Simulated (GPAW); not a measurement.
**LuN in GPAW: convergence with smearing width (eV)**

Input of the first run (smearing width (eV) 0.5); the others differ in this setting and in those tied to it:

run.py

```python
from ase.dft.bandgap import bandgap
from ase.io import read, write
from ase.units import GPa
from gpaw import GPAW, PW

atoms = read('LuN.xyz')

calc = GPAW(mode=PW(800),
            xc='LDA',
            kpts={'size': (7, 7, 7), 'gamma': True},
            occupations={'name': 'methfessel-paxton', 'order': 0, 'width': 0.5},
            nbands=29,
            convergence={'density': 1e-05, 'energy': 1e-05},
            maxiter=100,
            txt='gpaw.txt')
atoms.calc = calc
energy = atoms.get_potential_energy()
forces = atoms.get_forces()
stress = atoms.get_stress()
calc.write('gs.gpw')
write('result.traj', atoms)
print(f'Energy: {energy:.6f} eV')
print('Forces (eV/A):')
print(forces.round(4))
print('Stress (GPa):', (stress / GPa).round(3))
print('Fermi level:', round(calc.get_fermi_level(), 4), 'eV')
print(f'Gap: {bandgap(calc)[0]:.4f} eV, direct: {bandgap(calc, direct=True)[0]:.4f} eV')
```

The input LuN.xyz:

```xyz
2
Lattice="0.0000000000 2.3830000000 2.3830000000 2.3830000000 0.0000000000 2.3830000000 2.3830000000 2.3830000000 0.0000000000" Properties=species:S:1:pos:R:3 pbc="T T T"
Lu     0.0000000000      0.0000000000      0.0000000000
N      2.3830000000      2.3830000000      2.3830000000
```

Potentials or basis: the program's PAW data sets (release 1.2.1) made for this functional, pw.

Command:

```console
$ OMP_NUM_THREADS=1 python run.py
```

Hardware: 1 thread of Arm Neoverse V1 (shared host).

| smearing width (eV) | energy less the tightest run, at zero smearing (meV/atom) | pressure (GPa) | SCF cycles | CPU time (s) | peak memory (GiB) |
| --- | --- | --- | --- | --- | --- |
| 0.5 | -0.54 | -12.23 | 10 | 22 | 0.19 |
| 0.3 | -0.49 | -12.16 | 10 | 22 | 0.19 |
| 0.2 | -0.43 | -12.13 | 10 | 22 | 0.19 |
| 0.15 | -0.34 | -12.14 | 10 | 22 | 0.19 |
| 0.1 | -0.21 | -12.16 | 10 | 23 | 0.19 |
| 0.05 | -0.09 | -12.19 | 10 | 22 | 0.19 |
| 0.025 | -0.04 | -12.20 | 10 | 22 | 0.19 |
| 0.01 | 0.00 | -12.20 | 10 | 22 | 0.19 |

Against the tightest run, the energy stays within 1 meV/atom from 0.5 on; the pressure stays within 0.1 GPa from 0.5 on. Narrower smearing needs a denser k mesh, so at a fixed mesh the narrowest width isn't the most accurate. The tightest run that finished is the yardstick and may itself not be fully converged.

Caveat, for the tightest run too: one-centre terms of the f shell are cut off. The run has no spin-orbit coupling, so splittings on Lu are missing.
